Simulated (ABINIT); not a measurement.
# BaSi2 (P-3m1) in ABINIT: further runs

The runs below take BaSi2 through equation of state, band structure, with LDA, PBE.

All numbers are computed with ABINIT 10.8.3 (patched build); they aren't measurements. Logs are shortened: lines on timing, memory, paths and dates and some standing lists are left out, and cuts for length are marked. The log counts tension as positive stress, the text compression.

## (1) The structure

It takes space group P-3m1 (No. 164, trigonal). Conventional cell: a = 4.062 Å, b = 4.062 Å, c = 5.409 Å, α = 90.00°, β = 90.00°, γ = 120.00°. Around Ba (site symmetry -3m) lie 6 Si at 3.33 Å. Around Si (site symmetry 3m) lie 3 Si at 2.45 Å.

The cell is a database's computed one.

## (2) Equation of state, LDA

Input file run.abi:

```
# Datasets: one volume each
ndtset 7
getwfk -1
scalecart1 3*0.9795861087
scalecart2 3*0.9864848297
scalecart3 3*0.9932883884
scalecart4 3*1.0000000000
scalecart5 3*1.0066227096
scalecart6 3*1.0131594038
scalecart7 3*1.0196128224

# Pseudopotentials
pp_dirpath "./"
pseudos "Ba.LDA_PW-JTH.xml, Si.LDA_PW-JTH.xml"

# Structure
acell 4.0620253061 4.0620253061 5.40910811 Angstrom
rprim
     1.0000000000     0.0000000000     0.0000000000
    -0.5000000000     0.8660254038     0.0000000000
     0.0000000000     0.0000000000     1.0000000000
ntypat 2
znucl 56 14
natom 3
typat 1 2 2
xred
     0.0000000000     0.0000000000     0.0000000000
     0.3333333333     0.6666666667     0.4357641500
     0.6666666667     0.3333333333     0.5642358500

# Plane-wave basis
ecut 272.113862 eV
pawecutdg 20.0

# k points
kptopt 1
ngkpt 8 8 5
nshiftk 1
shiftk 0.0 0.0 0.0

# Exchange and correlation
ixc 7

# Bands and occupations
nband 13
occopt 3
tsmear 0.00183747

# SCF cycle
nstep 100
tolvrs 1.0e-9

# Output
iomode 3
prtwf 1
prtden 0
prteig 0
prtebands 0
enunit 2
```

Potentials or basis: JTH PAW LDA v2.0.

Command:

```sh
abinit run.abi > log 2>&1
```

run.abo:

```text
.Version 10.8.3 of ABINIT
 DATASET    1 : space group P-3 m 1 (#164); Bravais hP (primitive hexag.)
================================================================================
 Values of the parameters that define the memory need for DATASET  1.
     intxc =       0    ionmov =       0      iscf =      17    lmnmax =      18
     lnmax =       6     mgfft =      30  mpssoang =       3    mqgrid =    3001
     natom =       3  nloc_mem =       2    nspden =       1   nspinor =       1
    nsppol =       1      nsym =      12    n1xccc =       1    ntypat =       2
    occopt =       3   xclevel =       1
       mpw =         770          nfft =       17280          nkpt =          40
 PAW method is used; the additional fine FFT grid is defined by:
   mgfftf=        45    nfftf =     46080
================================================================================
================================================================================
[... 71 lines left out ...]
 DATASET    7 : space group P-3 m 1 (#164); Bravais hP (primitive hexag.)
================================================================================
 Values of the parameters that define the memory need for DATASET  7.
     intxc =       0    ionmov =       0      iscf =      17    lmnmax =      18
     lnmax =       6     mgfft =      30  mpssoang =       3    mqgrid =    3001
     natom =       3  nloc_mem =       2    nspden =       1   nspinor =       1
    nsppol =       1      nsym =      12    n1xccc =       1    ntypat =       2
    occopt =       3   xclevel =       1
       mpw =         855          nfft =       17280          nkpt =          40
 PAW method is used; the additional fine FFT grid is defined by:
   mgfftf=        45    nfftf =     46080
================================================================================
================================================================================

--------------------------------------------------------------------------------
------------- Echo of variables that govern the present computation ------------
--------------------------------------------------------------------------------
 -outvars: echo values of preprocessed input variables --------
            acell      7.6761153450E+00  7.6761153450E+00  1.0221732913E+01 Bohr
              amu      1.37327000E+02  2.80855000E+01
             ecut      9.99999998E+00 Hartree
           enunit           2
           getwfk          -1
              ixc           7
           jdtset        1    2    3    4    5    6    7
         kptrlatt        8    0    0      0    8    0      0    0    5
          kptrlen1     5.00653378E+01
          kptrlen2     5.04179223E+01
          kptrlen3     5.07656431E+01
          kptrlen4     5.11086646E+01
          kptrlen5     5.14471424E+01
          kptrlen6     5.17812241E+01
          kptrlen7     5.21110497E+01
            natom           3
            nband          13
           ndtset           7
            ngfft          24      24      30
          ngfftdg          32      32      45
             nkpt          40
            nstep         100
             nsym          12
           ntypat           2
           occopt           3
        pawecutdg      2.00000000E+01 Hartree
           prtden           0
        prtebands           0
           prteig           0
            rprim1     9.7958610870E-01  0.0000000000E+00  0.0000000000E+00
                      -4.8979305435E-01  8.4834645534E-01  0.0000000000E+00
                       0.0000000000E+00  0.0000000000E+00  9.7958610870E-01
            rprim2     9.8648482970E-01  0.0000000000E+00  0.0000000000E+00
                      -4.9324241485E-01  8.5432092298E-01  0.0000000000E+00
                       0.0000000000E+00  0.0000000000E+00  9.8648482970E-01
            rprim3     9.9328838840E-01  0.0000000000E+00  0.0000000000E+00
                      -4.9664419420E-01  8.6021297765E-01  0.0000000000E+00
                       0.0000000000E+00  0.0000000000E+00  9.9328838840E-01
            rprim4     1.0000000000E+00  0.0000000000E+00  0.0000000000E+00
                      -5.0000000000E-01  8.6602540380E-01  0.0000000000E+00
                       0.0000000000E+00  0.0000000000E+00  1.0000000000E+00
            rprim5     1.0066227096E+00  0.0000000000E+00  0.0000000000E+00
                      -5.0331135480E-01  8.7176083856E-01  0.0000000000E+00
                       0.0000000000E+00  0.0000000000E+00  1.0066227096E+00
            rprim6     1.0131594038E+00  0.0000000000E+00  0.0000000000E+00
                      -5.0657970190E-01  8.7742178179E-01  0.0000000000E+00
                       0.0000000000E+00  0.0000000000E+00  1.0131594038E+00
            rprim7     1.0196128224E+00  0.0000000000E+00  0.0000000000E+00
                      -5.0980641120E-01  8.8301060624E-01  0.0000000000E+00
                       0.0000000000E+00  0.0000000000E+00  1.0196128224E+00
          spgroup         164
           tolvrs      1.00000000E-09
           tsmear      1.83747000E-03 Hartree
            typat      1  2  2
           useylm           1
           xangst1     0.0000000000E+00  0.0000000000E+00  0.0000000000E+00
                      -3.8696405895E-16  2.2973365133E+00  2.3089779086E+00
                       1.9895517815E+00  1.1486682566E+00  2.9897092564E+00
           xangst2     0.0000000000E+00  0.0000000000E+00  0.0000000000E+00
                      -7.4146732131E-17  2.3135154725E+00  2.3252388521E+00
                       2.0035631712E+00  1.1567577362E+00  3.0107642406E+00
           xangst3     0.0000000000E+00  0.0000000000E+00  0.0000000000E+00
                      -3.8799395747E-16  2.3294712559E+00  2.3412754890E+00
                       2.0173812850E+00  1.1647356280E+00  3.0315287883E+00
           xangst4     0.0000000000E+00  0.0000000000E+00  0.0000000000E+00
                       6.2476982719E-17  2.3452114040E+00  2.3570953978E+00
                       2.0310126531E+00  1.1726057020E+00  3.0520127122E+00
           xangst5     0.0000000000E+00  0.0000000000E+00  0.0000000000E+00
                      -4.6733016238E-16  2.3607430581E+00  2.3727057561E+00
                       2.0444634600E+00  1.1803715290E+00  3.0722253061E+00
           xangst6     0.0000000000E+00  0.0000000000E+00  0.0000000000E+00
                       6.7422455569E-17  2.3760729878E+00  2.3881133679E+00
                       2.0577395687E+00  1.1880364939E+00  3.0921753799E+00
           xangst7     0.0000000000E+00  0.0000000000E+00  0.0000000000E+00
                      -8.4862299909E-18  2.3912076187E+00  2.4033246912E+00
                       2.0708465435E+00  1.1956038094E+00  3.1118712955E+00
            xcart1     0.0000000000E+00  0.0000000000E+00  0.0000000000E+00
                      -7.3125609199E-16  4.3413368292E+00  4.3633358780E+00
                       3.7597079804E+00  2.1706684146E+00  5.6497316908E+00
            xcart2     0.0000000000E+00  0.0000000000E+00  0.0000000000E+00
                      -1.4011701686E-16  4.3719106310E+00  4.3940646078E+00
                       3.7861856695E+00  2.1859553155E+00  5.6895198445E+00
            xcart3     0.0000000000E+00  0.0000000000E+00  0.0000000000E+00
                      -7.3320231812E-16  4.4020626918E+00  4.4243694595E+00
                       3.8122981201E+00  2.2010313459E+00  5.7287591526E+00
            xcart4     0.0000000000E+00  0.0000000000E+00  0.0000000000E+00
                       1.1806438651E-16  4.4318072609E+00  4.4542647545E+00
                       3.8380576725E+00  2.2159036304E+00  5.7674681588E+00
            xcart5     0.0000000000E+00  0.0000000000E+00  0.0000000000E+00
                      -8.8312601727E-16  4.4611578334E+00  4.4837640565E+00
                       3.8634760139E+00  2.2305789167E+00  5.8056644256E+00
            xcart6     0.0000000000E+00  0.0000000000E+00  0.0000000000E+00
                       1.2740997576E-16  4.4901272022E+00  4.5128802230E+00
                       3.8885642232E+00  2.2450636011E+00  5.8433646012E+00
            xcart7     0.0000000000E+00  0.0000000000E+00  0.0000000000E+00
                      -1.6036650524E-17  4.5187275096E+00  4.5416254581E+00
                       3.9133328160E+00  2.2593637548E+00  5.8805844875E+00
             xred      0.0000000000E+00  0.0000000000E+00  0.0000000000E+00
                       3.3333333333E-01  6.6666666667E-01  4.3576415000E-01
                       6.6666666667E-01  3.3333333333E-01  5.6423585000E-01
            znucl       56.00000   14.00000

================================================================================

 chkinp: Checking input parameters for consistency, jdtset=   1.

 chkinp: Checking input parameters for consistency, jdtset=   2.

 chkinp: Checking input parameters for consistency, jdtset=   3.

 chkinp: Checking input parameters for consistency, jdtset=   4.
[... 31 lines left out ...]
 getcut: wavevector=  0.0000  0.0000  0.0000  ngfft=  24  24  30
         ecut(hartree)=     10.000   => boxcut(ratio)=   2.10469

 Fine grid specifications (used for densities):

 getcut: wavevector=  0.0000  0.0000  0.0000  ngfft=  32  32  45
         ecut(hartree)=     20.000   => boxcut(ratio)=   2.11391

--- Pseudopotential description ------------------------------------------------
- pspini: atom type   1  psp file is ./Ba.LDA_PW-JTH.xml
 Pseudopotential format is: paw10
 basis_size (lnmax)=  6 (lmn_size= 18), orbitals=   0   0   1   1   2   2
 Spheres core radius: rc_sph= 2.31518568
 Shapefunction is SIN type: shapef(r)=[sin(pi*r/rshp)/(pi*r/rshp)]**2
 Radius for shape functions =  1.90897922
 Compensation charge density is not taken into account in XC energy/potential

- pspini: atom type   2  psp file is ./Si.LDA_PW-JTH.xml
 Pseudopotential format is: paw10
 basis_size (lnmax)=  4 (lmn_size=  8), orbitals=   0   0   1   1
 Spheres core radius: rc_sph= 1.90944987
 Shapefunction is BESSEL type: shapef(r,l)=aa(1,l)*jl(q(1,l)*r)+aa(2,l)*jl(q(2,l)*r)
 Radius for shape functions =  1.60149249
 Compensation charge density is not taken into account in XC energy/potential

   1.26187329E+03                                ecore*ucvol(ha*bohr**3)
--------------------------------------------------------------------------------

[... 7 lines left out ...]

     iter   Etot(hartree)      deltaE(h)  residm     nres2
 ETOT  1  -33.977285550736    -3.398E+01 1.180E-01 1.094E+00
 ETOT  2  -34.067717012107    -9.043E-02 6.394E-03 1.498E-01
 ETOT  3  -34.066430523952     1.286E-03 2.087E-03 2.047E-02
 ETOT  4  -34.066310489226     1.200E-04 5.470E-04 9.136E-04
 ETOT  5  -34.066307970949     2.518E-06 9.036E-05 4.545E-05
 ETOT  6  -34.066308385570    -4.146E-07 7.358E-05 1.397E-06
 ETOT  7  -34.066308387133    -1.563E-09 2.239E-05 1.448E-07
 ETOT  8  -34.066308387004     1.285E-10 8.662E-06 3.312E-09
 ETOT  9  -34.066308387092    -8.808E-11 8.080E-06 4.413E-10
[... 1321 lines left out ...]
 Cartesian components of stress tensor (hartree/bohr^3)
  sigma(1 1)=  1.83618289E-04  sigma(3 2)=  0.00000000E+00
  sigma(2 2)=  1.83618288E-04  sigma(3 1)=  0.00000000E+00
  sigma(3 3)=  1.97119692E-04  sigma(2 1)=  0.00000000E+00

-Cartesian components of stress tensor (GPa)         [Pressure= -5.5346E+00 GPa]
- sigma(1 1)=  5.40223656E+00  sigma(3 2)=  0.00000000E+00
- sigma(2 2)=  5.40223656E+00  sigma(3 1)=  0.00000000E+00
- sigma(3 3)=  5.79946158E+00  sigma(2 1)=  0.00000000E+00

== END DATASET(S) ==============================================================
================================================================================

 -outvars: echo values of variables after computation  --------
            acell      7.6761153450E+00  7.6761153450E+00  1.0221732913E+01 Bohr
           etotal1    -3.4066308387E+01
           etotal2    -3.4066137286E+01
           etotal3    -3.4065537836E+01
           etotal4    -3.4064558158E+01
           etotal5    -3.4063250781E+01
           etotal6    -3.4061669047E+01
           etotal7    -3.4059844219E+01
            fcart1    -2.3872822368E-29 -1.2404682378E-28 -0.0000000000E+00
                       4.7745644736E-29  4.1348941261E-28  1.2790870871E-04
                      -2.3872822368E-29 -2.8944258883E-28 -1.2790870871E-04
            fcart2    -2.3705874093E-29 -1.3686592789E-29 -0.0000000000E+00
                       4.7411748185E-29 -1.3686592789E-28 -3.0266437294E-04
                      -2.3705874093E-29  1.5055252067E-28  3.0266437294E-04
            fcart3    -0.0000000000E+00 -0.0000000000E+00 -0.0000000000E+00
                      -7.0630499985E-29  4.0778538179E-29 -7.0722499090E-04
                       7.0630499985E-29 -4.0778538179E-29  7.0722499090E-04
            fcart4    -4.6770970335E-29 -1.3501616156E-28 -0.0000000000E+00
                       2.3385485167E-29  6.7508080781E-29 -1.0767303112E-03
                       2.3385485167E-29  6.7508080781E-29  1.0767303112E-03
            fcart5    -2.3231628836E-29 -1.3412787162E-29 -0.0000000000E+00
                      -2.3231628836E-29 -1.3412787162E-29 -1.3351577352E-03
                       4.6463257672E-29  2.6825574324E-29  1.3351577352E-03
[... 44 lines left out ...]
           xangst2     0.0000000000E+00  0.0000000000E+00  0.0000000000E+00
                      -7.4146732131E-17  2.3135154725E+00  2.3252388521E+00
                       2.0035631712E+00  1.1567577362E+00  3.0107642406E+00
           xangst3     0.0000000000E+00  0.0000000000E+00  0.0000000000E+00
                      -3.8799395747E-16  2.3294712559E+00  2.3412754890E+00
                       2.0173812850E+00  1.1647356280E+00  3.0315287883E+00
           xangst4     0.0000000000E+00  0.0000000000E+00  0.0000000000E+00
                       6.2476982719E-17  2.3452114040E+00  2.3570953978E+00
                       2.0310126531E+00  1.1726057020E+00  3.0520127122E+00
           xangst5     0.0000000000E+00  0.0000000000E+00  0.0000000000E+00
                      -4.6733016238E-16  2.3607430581E+00  2.3727057561E+00
                       2.0444634600E+00  1.1803715290E+00  3.0722253061E+00
           xangst6     0.0000000000E+00  0.0000000000E+00  0.0000000000E+00
                       6.7422455569E-17  2.3760729878E+00  2.3881133679E+00
                       2.0577395687E+00  1.1880364939E+00  3.0921753799E+00
           xangst7     0.0000000000E+00  0.0000000000E+00  0.0000000000E+00
                      -8.4862299909E-18  2.3912076187E+00  2.4033246912E+00
                       2.0708465435E+00  1.1956038094E+00  3.1118712955E+00
             xred      0.0000000000E+00  0.0000000000E+00  0.0000000000E+00
                       3.3333333333E-01  6.6666666667E-01  4.3576415000E-01
                       6.6666666667E-01  3.3333333333E-01  5.6423585000E-01
 Calculation completed.
```

It took 72 s on 1 thread of Arm Neoverse V1, shared host; peak memory 0.12 GiB.

Results:

* Equilibrium volume: 24.29 Å³/atom (rough: see the caveat)
* Bulk modulus at fixed shape and positions: 65 GPa (rough)

Energy against volume, from the lowest point:
```tsv
volume (Å³/atom)	energy (meV/atom)
24.219	0.00
24.734	1.55
25.249	6.99
25.764	15.88
26.280	27.73
26.795	42.08
27.310	58.63
```

Caveat: the cutoff is too short for stress, so the log's stress isn't used; pressures at fixed basis lie under the slope of the energies; this set's barium file shifts pressures by 1.5 GPa and gaps by 0.1 eV against other sets; the minimum lies near or beyond the end of the volumes run; the cell was scaled at fixed shape and fractional positions, which overstates the stiffness of a crystal with free parameters, most of all of layers and chains.

## (3) Band structure, PBE

Input file run.abi:

```
# Datasets: ground state, then fixed potential
ndtset 2

# Pseudopotentials
pp_dirpath "./"
pseudos "Ba.GGA_PBE-JTH.xml, Si.GGA_PBE-JTH.xml"

# Structure
acell 3*1.0
rprim
     7.6761153398     0.0000000000     0.0000000000
    -3.8380576700     6.6477108867     0.0000000000
     0.0000000000     0.0000000000    10.2217329064
ntypat 2
znucl 56 14
natom 3
typat 1 2 2
xred
     0.0000000000     0.0000000000     0.0000000000
     0.3333333333     0.6666666667     0.4357641500
     0.6666666667     0.3333333333     0.5642358500

# Plane-wave basis
ecut 408.170794 eV
pawecutdg 30.0

# Exchange and correlation
ixc 11

# Bands and occupations
occopt 3
tsmear 0.00183747

# SCF cycle
nstep 100

# Output
iomode 3
prtwf 0
prteig 0
prtebands 0
prtden1 1

# Dataset 1
kptopt1 1
ngkpt1 8 8 5
nshiftk1 1
shiftk1 0.0 0.0 0.0
nband1 13
tolvrs1 1.0e-9

# Dataset 2: bands along G-M-K-G-A-L-H-A
iscf2 -2
getden2 1
nband2 19
nbdbuf2 4
tolwfr2 1.0e-11
kptopt2 -7
ndivsm2 6
prteig2 1
kptbounds2
     0.0000000000     0.0000000000     0.0000000000
     0.5000000000     0.0000000000     0.0000000000
     0.3333333333     0.3333333333     0.0000000000
     0.0000000000     0.0000000000     0.0000000000
     0.0000000000     0.0000000000     0.5000000000
     0.5000000000     0.0000000000     0.5000000000
     0.3333333333     0.3333333333     0.5000000000
     0.0000000000     0.0000000000     0.5000000000
```

Potentials or basis: JTH PAW PBE v2.0.

Command:

```sh
abinit run.abi > log 2>&1
```

It took 74 s on 1 thread of Arm Neoverse V1, shared host; peak memory 0.12 GiB.

It converged, with:

```yaml
Free_energy: -920.8506 eV
Pressure: 0.0 GPa
Largest_force: 0.050 eV/Å
Band_gap_on_the_k_mesh: none (metal or under the smearing width)
Valence_electrons_inside_the_program's_atomic_spheres: Ba 6.51; Si 1.48
```

Forces on the atoms (eV/Å):
```
Ba   0.000  0.000  0.000
Si   0.000  0.000 -0.050
Si   0.000  0.000  0.050
```

Stress tensor (GPa, compression positive):
```
 0.29  0.00  0.00
 0.00  0.29  0.00
 0.00  0.00 -0.44
```

Levels at the corners of the path, in eV from the Fermi level:
```
point  band 5  band 6  band 7  band 8  band 9  band 10  band 11  band 12  band 13  band 14
    Γ  -10.94   -3.05   -1.77   -1.77   -1.18     0.28     2.09     2.09     3.27     3.27
    M   -8.64   -7.50   -3.16   -2.77   -0.72    -0.12     1.16     2.12     3.92     6.14
    K   -7.82   -7.82   -4.79   -2.14   -2.14     2.02     2.02     3.55     4.33     5.02
    Γ  -10.94   -3.05   -1.77   -1.77   -1.18     0.28     2.09     2.09     3.27     3.27
    A  -10.03   -4.71   -1.56   -1.56    0.29     0.95     0.95     1.14     2.09     2.30
    L   -9.07   -7.00   -3.13   -2.10   -1.80     0.54     2.13     2.28     4.71     4.89
    H   -8.12   -8.12   -4.08   -1.44   -1.44     1.80     2.99     2.99     4.09     4.09
    A  -10.03   -4.71   -1.56   -1.56    0.29     0.95     0.95     1.14     2.09     2.30
```

Caveat: this set's barium file shifts pressures by 1.5 GPa and gaps by 0.1 eV against other sets; spin-orbit coupling is left out, which moves the levels of the heavy elements.

(Part 1 of 2 ends here.)
